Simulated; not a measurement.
## MnPd under changes of volume

One of the cells (14.837 Å³/atom); the others are scaled copies at fixed shape and fractional positions:

```
Pd Mn
1.0
     2.87700    0.00000    0.00000
     0.00000    2.87700    0.00000
     0.00000    0.00000    3.58500
Pd Mn
1 1
Direct
  0.50000 0.50000 0.50000
  0.00000 0.00000 0.00000
```

* Program: an electronic-structure code
* Functional: PBE
* Potentials or basis: built-in PAW
* Cutoff: 420 eV (not typed: the program's choice for these potentials)
* k mesh: 9 × 9 × 8
* Occupations: fermi-dirac, width 0.05 eV
* Spin: collinear spin, ferromagnetic start
* Starting moments: [0.0, 4.0] μB

```csv
volume (Å³/atom),energy over the lowest point (meV/atom),pressure (GPa),moment (μB per cell)
13.947,48.21,13.5,4.29
14.243,26.49,9.7,4.33
14.540,?,?,?
14.837,3.08,3.1,4.38
15.133,0.00,0.3,4.40
15.430,1.84,-2.2,4.42
15.727,8.07,-4.5,4.43
```

Q: What does the run at 14.540 Å³/atom give?

A: Energy over the lowest point 11.69 meV/atom; pressure 6.2 GPa; moment 4.36 μB per cell.

Worked out: A Birch-Murnaghan fit of order 3 (a polynomial in V^(-2/3)) to the other rows has its minimum at 15.17 Å³/atom with B0 = V·E''(V) = 134 GPa and B' = 4.9 at fixed shape and positions, which overstates the stiffness. It gives 11.68 meV/atom at 14.540 Å³/atom, against the run's 11.69, and -dE/dV = 6.3 GPa, against 6.2. A parabola through the other rows of the moment, of slope 0.0926 μB per Å³/atom there, gives 4.36 μB, against the run's 4.36.

Energies are extrapolated to zero smearing.

Cost: 7 timed runs behind this (PBE single point; inputs of 2 atoms) needed 9.4 to 19 s of wall time each (median 13 s), on one thread of Intel Xeon at 2.3 GHz. Launch command: `dft run input.yaml --threads 1 --pin off --max-ram 3584MiB --backend cpu --events-out ev --progress --plain --runs-dir out`. The hosts were shared with other jobs. The program was a development build.
